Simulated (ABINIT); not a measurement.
InTe:

```
Te In
1.0
     0.00000    3.08000    3.08000
     3.08000    0.00000    3.08000
     3.08000    3.08000    0.00000
Te In
1 1
Cartesian
  3.0800 3.0800 3.0800
  0.0000 0.0000 0.0000
```

Base run:

* Program: ABINIT 10.8.3 (patched build)
* Functional: AM05
* Potentials or basis: JTH PAW PBE v2.0
* Cutoff: 707 eV
* k mesh: 8 × 8 × 8
* Occupations: fermi-dirac, width 0.05 eV
* Spin: no spin polarisation

Its results: band gap on the k mesh none (metal or under the smearing width); pressure 0.1 GPa.

Question: The run is repeated on the same cell with these changes: functional from AM05 to RPBE. What comes out?

Answer: Band gap on the k mesh none (metal or under the smearing width); pressure 4.3 GPa.

RPBE binds less tightly than AM05, so the same cell stands under more pressure.

Caveats: the PAW data sets were made with another functional, which shifts forces and pressure a little.

Wall times with 2 atoms in the input: RPBE single point, 25 s; AM05 single point, 33 s. They ran on one thread of Intel Xeon 6975P-C (Granite Rapids). Launch command: `abinit run.abi > log 2>&1`. Each time covers all that its run computed. The hosts were shared with other jobs, which can slow a run.
